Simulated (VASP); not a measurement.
# CuPd (R-3m) in VASP: reference runs, part 2 of 2

VASP 6.6.1.

### 3 Equation of state, PBEsol, 12.60 Å³/atom (volume scaled by 0.94)

Contents of INCAR:

```
ALGO = Normal ; EDIFF = 1E-7
ENCUT = 520 ; GGA = PS
ISIF = 2 ; ISMEAR = -1
LASPH = T ; LCHARG = F
LREAL = F ; LWAVE = F
NBANDS = 18 ; NELM = 60
PREC = Accurate ; SIGMA = 0.05
```

Contents of KPOINTS:

```
k-points
0
Gamma
  11 11 11
```

Contents of POSCAR:

```
CuPd
1.0
    1.3269244229      0.7661001727      4.1328295160
   -1.3269244229      0.7661001727      4.1328295160
    0.0000000000     -1.5322003455      4.1328295160
Pd Cu
1 1
Direct
    0.5000000000      0.5000000000      0.5000000000
    0.0000000000      0.0000000000      0.0000000000
```

Potentials or basis: VASP PAW PBE potentials, release 64 (Pd, Cu).

The run is started by

```bash
$ cat potpaw_PBE.64/Pd/POTCAR potpaw_PBE.64/Cu/POTCAR > POTCAR
$ mpirun -np 1 vasp_std > vasp.out
```

OUTCAR:

```text
EDIFF = 1E-7
   ENCUT = 520
   GGA = PS
   ISIF = 2
   ISMEAR = -1
   LASPH = T
   LREAL = F
   NELM = 60
   PREC = Accurate

 Found    146 irreducible k-points:

 Following reciprocal coordinates:
            Coordinates               Weight
  0.000000  0.000000  0.000000      1.000000
  0.090909 -0.000000  0.000000      6.000000
  0.181818 -0.000000  0.000000      6.000000
  0.272727 -0.000000  0.000000      6.000000
[... 201 lines left out ...]

 [... further k-points ...]

------------------------ aborting loop because EDIFF is reached ----------------------------------------

  FORCE on cell =-STRESS in cart. coord.  units (eV):
  Direction    XX          YY          ZZ          XY          YZ          ZX
  --------------------------------------------------------------------------------------
  -------------------------------------------------------------------------------------
  Total        1.1841940      1.1841940      1.4749290     -0.0000000     -0.0000000      0.0000000
  in kB       75.2667104     75.2667104     93.7456652     -0.0000000     -0.0000000      0.0000000
  external PRESSURE =      81.4263620 kB  Pullay stress =       0.0000000 kB

 VOLUME and BASIS-vectors are now :
 -----------------------------------------------------------------------------
  energy-cutoff  :      520.00
  volume of cell :       25.21
      direct lattice vectors                 reciprocal lattice vectors
     1.326924423  0.766100173  4.132829516     0.376811212  0.217552055  0.080654992
    -1.326924423  0.766100173  4.132829516    -0.376811212  0.217552055  0.080654992
     0.000000000 -1.532200345  4.132829516     0.000000000 -0.435104109  0.080654992

 POSITION                                       TOTAL-FORCE (eV/Angst)
 -----------------------------------------------------------------------------------
      0.00000     -0.00000      6.19924         0.000000     -0.000000      0.000000
      0.00000      0.00000      0.00000         0.000000      0.000000      0.000000
 -----------------------------------------------------------------------------------
    total drift:                                0.000000     -0.000000      0.000000

  FREE ENERGIE OF THE ION-ELECTRON SYSTEM (eV)
  ---------------------------------------------------
  free  energy   TOTEN  =       -10.4339850146 eV

  energy  without entropy=      -10.4285388663  energy(sigma->0) =      -10.43126194
```

OSZICAR:

```text
N       E                     dE             d eps       ncg     rms          rms(c)
DAV:   1     0.113854251706E+03    0.11385E+03   -0.10337E+04  5780   0.169E+03
DAV:   2    -0.781854506880E+01   -0.12167E+03   -0.11378E+03  5290   0.281E+02
DAV:   3    -0.120361237630E+02   -0.42176E+01   -0.41049E+01  6308   0.633E+01
DAV:   4    -0.121039311416E+02   -0.67807E-01   -0.67752E-01  6702   0.634E+00
DAV:   5    -0.121063125836E+02   -0.23814E-02   -0.23813E-02  7132   0.124E+00    0.159E+01
DAV:   6    -0.138651330863E+02   -0.17588E+01   -0.32188E+01  5752   0.179E+02    0.121E+01
DAV:   7    -0.105058941899E+02    0.33592E+01   -0.79550E+00  6734   0.882E+01    0.315E+00
DAV:   8    -0.104470202188E+02    0.58874E-01   -0.59080E-01  6874   0.215E+01    0.232E+00
DAV:   9    -0.104383994463E+02    0.86208E-02   -0.21482E-02  7256   0.144E+00    0.659E-01
DAV:  10    -0.104353231208E+02    0.30763E-02   -0.34800E-02  6658   0.739E+00    0.332E-01
DAV:  11    -0.104339825353E+02    0.13406E-02   -0.42849E-03  6774   0.267E+00    0.374E-02
DAV:  12    -0.104339888021E+02   -0.62668E-05   -0.21115E-04  7994   0.156E-01    0.258E-02
DAV:  13    -0.104339871644E+02    0.16378E-05   -0.36820E-05  6946   0.235E-01    0.123E-02
DAV:  14    -0.104339852380E+02    0.19264E-05   -0.11772E-05  8008   0.115E-01    0.330E-03
DAV:  15    -0.104339850984E+02    0.13958E-06   -0.14756E-07  3922   0.968E-03    0.146E-03
DAV:  16    -0.104339850146E+02    0.83804E-07   -0.10073E-07  3086   0.658E-03
   1 F= -.10433985E+02 E0= -.10431262E+02  d E =-.544615E-02
```

Run time: 65 s. Hardware: 1 thread of Intel Xeon 6975P-C (Granite Rapids), shared host; peak memory 0.26 GiB.

What came out:

```yaml
Free_energy: -10.4340 eV
Pressure: 8.1 GPa
Band_gap_on_the_k_mesh: none (metal or under the smearing width)
```

Caveat: the PAW data sets were made with another functional, which shifts forces and pressure a little.

### 4 Equation of state, PBEsol, 12.87 Å³/atom (volume scaled by 0.96)

INCAR is that of step 3.

KPOINTS is that of step 3.

Contents of POSCAR:

```
CuPd
1.0
    1.3362692690      0.7714954221      4.1619349081
   -1.3362692690      0.7714954221      4.1619349081
    0.0000000000     -1.5429908443      4.1619349081
Pd Cu
1 1
Direct
    0.5000000000      0.5000000000      0.5000000000
    0.0000000000      0.0000000000      0.0000000000
```

The run is started by

```bash
$ cat potpaw_PBE.64/Pd/POTCAR potpaw_PBE.64/Cu/POTCAR > POTCAR
$ mpirun -np 1 vasp_std > vasp.out
```

Wall time 69 s (1 thread of Intel Xeon 6975P-C (Granite Rapids), shared host); peak memory 0.24 GiB.

The run converged. Its results:

```
Free energy            : -10.4539 eV
Pressure               : 3.6 GPa
Band gap on the k mesh : none (metal or under the smearing width)
```

Caveat: the PAW data sets were made with another functional, which shifts forces and pressure a little.

### 5 Equation of state, PBEsol, 13.14 Å³/atom (volume scaled by 0.98)

INCAR is that of step 4.

KPOINTS is that of step 4.

Contents of POSCAR:

```
CuPd
1.0
    1.3454852103      0.7768162483      4.1906388145
   -1.3454852103      0.7768162483      4.1906388145
    0.0000000000     -1.5536324968      4.1906388145
Pd Cu
1 1
Direct
    0.5000000000      0.5000000000      0.5000000000
    0.0000000000      0.0000000000      0.0000000000
```

The run is started by

```bash
$ cat potpaw_PBE.64/Pd/POTCAR potpaw_PBE.64/Cu/POTCAR > POTCAR
$ mpirun -np 1 vasp_std > vasp.out
```

Wall time 68 s (1 thread of Intel Xeon 6975P-C (Granite Rapids), shared host); peak memory 0.24 GiB.

Results (log left out):

```
Free energy            : -10.4595 eV
Pressure               : -0.4 GPa
Band gap on the k mesh : none (metal or under the smearing width)
```

Caveat: the PAW data sets were made with another functional, which shifts forces and pressure a little.

### 6 Equation of state, PBEsol, 13.68 Å³/atom (volume scaled by 1.02)

INCAR is that of step 5.

KPOINTS is that of step 5.

Contents of POSCAR:

```
CuPd
1.0
    1.3635475698      0.7872445565      4.2468957129
   -1.3635475698      0.7872445565      4.2468957129
    0.0000000000     -1.5744891130      4.2468957129
Pd Cu
1 1
Direct
    0.5000000000      0.5000000000      0.5000000000
    0.0000000000      0.0000000000      0.0000000000
```

Potentials or basis: VASP PAW PBE potentials, release 64 (Pd, Cu).

The run is started by

```bash
$ cat potpaw_PBE.64/Pd/POTCAR potpaw_PBE.64/Cu/POTCAR > POTCAR
$ mpirun -np 1 vasp_std > vasp.out
```

Wall time 69 s (1 thread of Intel Xeon 6975P-C (Granite Rapids), shared host); peak memory 0.26 GiB.

The run converged. Its results:

* Free energy: -10.4347 eV
* Pressure: -7.0 GPa
* Band gap on the k mesh: none (metal or under the smearing width)

Caveat: the PAW data sets were made with another functional, which shifts forces and pressure a little.

### 7 Equation of state, PBEsol, 13.94 Å³/atom (volume scaled by 1.04)

INCAR is that of step 6.

KPOINTS is that of step 6.

Contents of POSCAR:

```
CuPd
1.0
    1.3724020229      0.7923566773      4.2744737305
   -1.3724020229      0.7923566773      4.2744737305
    0.0000000000     -1.5847133548      4.2744737305
Pd Cu
1 1
Direct
    0.5000000000      0.5000000000      0.5000000000
    0.0000000000      0.0000000000      0.0000000000
```

The run is started by

```bash
$ cat potpaw_PBE.64/Pd/POTCAR potpaw_PBE.64/Cu/POTCAR > POTCAR
$ mpirun -np 1 vasp_std > vasp.out
```

It took 63 s on 1 thread of Intel Xeon 6975P-C (Granite Rapids), shared host; peak memory 0.25 GiB.

It converged, with:

```
Free energy            : -10.4071 eV
Pressure               : -9.7 GPa
Band gap on the k mesh : none (metal or under the smearing width)
```

Caveat: the PAW data sets were made with another functional, which shifts forces and pressure a little.

### 8 Equation of state, PBEsol, 14.21 Å³/atom (volume scaled by 1.06)

INCAR is that of step 7.

KPOINTS is that of step 7.

Contents of POSCAR:

```
CuPd
1.0
    1.3811436728      0.7974036712      4.3017004119
   -1.3811436728      0.7974036712      4.3017004119
    0.0000000000     -1.5948073425      4.3017004119
Pd Cu
1 1
Direct
    0.5000000000      0.5000000000      0.5000000000
    0.0000000000      0.0000000000      0.0000000000
```

The run is started by

```bash
$ cat potpaw_PBE.64/Pd/POTCAR potpaw_PBE.64/Cu/POTCAR > POTCAR
$ mpirun -np 1 vasp_std > vasp.out
```

It took 64 s on 1 thread of Intel Xeon 6975P-C (Granite Rapids), shared host; peak memory 0.25 GiB.

It converged, with:

* Free energy: -10.3711 eV
* Pressure: -12.1 GPa
* Band gap on the k mesh: none (metal or under the smearing width)

Caveat: the PAW data sets were made with another functional, which shifts forces and pressure a little.

### 9 Single point, PBEsol (atoms moved at random, drawn with an rms of 0.05 Å)

INCAR is that of step 8.

KPOINTS is that of step 8.

Contents of POSCAR:

```
CuPd
1.0
    1.3545766024      0.7820651660      4.2189548006
   -1.3545766024      0.7820651660      4.2189548006
    0.0000000000     -1.5641303321      4.2189548006
Pd Cu
1 1
Direct
    0.4815490000      0.5212890000      0.4937250000
    0.0108450000     -0.0075120000     -0.0065550000
```

Potentials or basis: VASP PAW PBE potentials, release 64 (Pd, Cu).

The run is started by

```bash
$ cat potpaw_PBE.64/Pd/POTCAR potpaw_PBE.64/Cu/POTCAR > POTCAR
$ mpirun -np 1 vasp_std > vasp.out
```

Run time: 5.5 min. Hardware: 1 thread of Intel Xeon 6975P-C (Granite Rapids), shared host; peak memory 0.48 GiB.

It converged, with:

| Item | Value |
| --- | --- |
| Free energy | -10.4466 eV |
| Pressure | -3.8 GPa |
| Largest force | 0.153 eV/Å |
| Band gap on the k mesh | none (metal or under the smearing width) |

Forces on the atoms (eV/Å):
```
Pd   0.152  0.002  0.008
Cu  -0.152 -0.002 -0.008
```

Stress tensor (GPa, compression positive):
```
-4.29  0.00  0.00
 0.00 -4.25 -0.18
 0.00 -0.18 -2.79
```

Levels at points of the mesh, in eV from the Fermi level:
```
           k point  band 6  band 7  band 8  band 9  band 10  band 11  band 12  band 13  band 14  band 15
(0.00, 0.00, 0.00)   -2.51   -2.31   -1.50   -1.50    -0.41    -0.40     0.64     6.52    17.29    19.64
```

Caveat: the PAW data sets were made with another functional, which shifts forces and pressure a little.

### 10 Equation of state, PBEsol

Potentials or basis: VASP PAW PBE potentials, release 64 (Pd, Cu).

This step only gathers the single runs of the series.

What came out:

```yaml
Equilibrium_volume: 13.12 Å³/atom
Bulk_modulus_at_fixed_shape_and_positions: 184 GPa
Pressure_derivative_of_the_bulk_modulus: 5.3
```

Energy against volume, from the lowest point:
```csv
volume (Å³/atom),energy (meV/atom)
12.604,12.75
12.872,2.82
13.140,0.00
13.408,3.44
13.676,12.39
13.945,26.17
14.213,44.20
```

Caveat: the cell was scaled at fixed shape and fractional positions, which overstates the stiffness of a crystal with free parameters, most of all of layers and chains; the PAW data sets were made with another functional, which shifts forces and pressure a little.

### 11 The runs side by side

| task | cell | gap on the mesh (eV) | pressure (GPa) |
| --- | --- | --- | --- |
| single point | as given | none | -3.9 |
| single point | atoms moved at random, drawn with an rms of 0.05 Å | none | -3.8 |
| equation of state | as given | - | - |

Alike in all rows: level PBEsol; potentials or basis VASP PAW PBE potentials, release 64 (Pd, Cu); no spin polarisation; k mesh 11 × 11 × 11; cutoff (eV) 520; smearing fermi-dirac 0.05 eV.

Caveats: the PAW data sets were made with another functional, which shifts forces and pressure a little; the cell was scaled at fixed shape and fractional positions, which overstates the stiffness of a crystal with free parameters, most of all of layers and chains (some runs).

Total energies depend on the potentials used, so only differences within one code and one set of settings carry meaning.
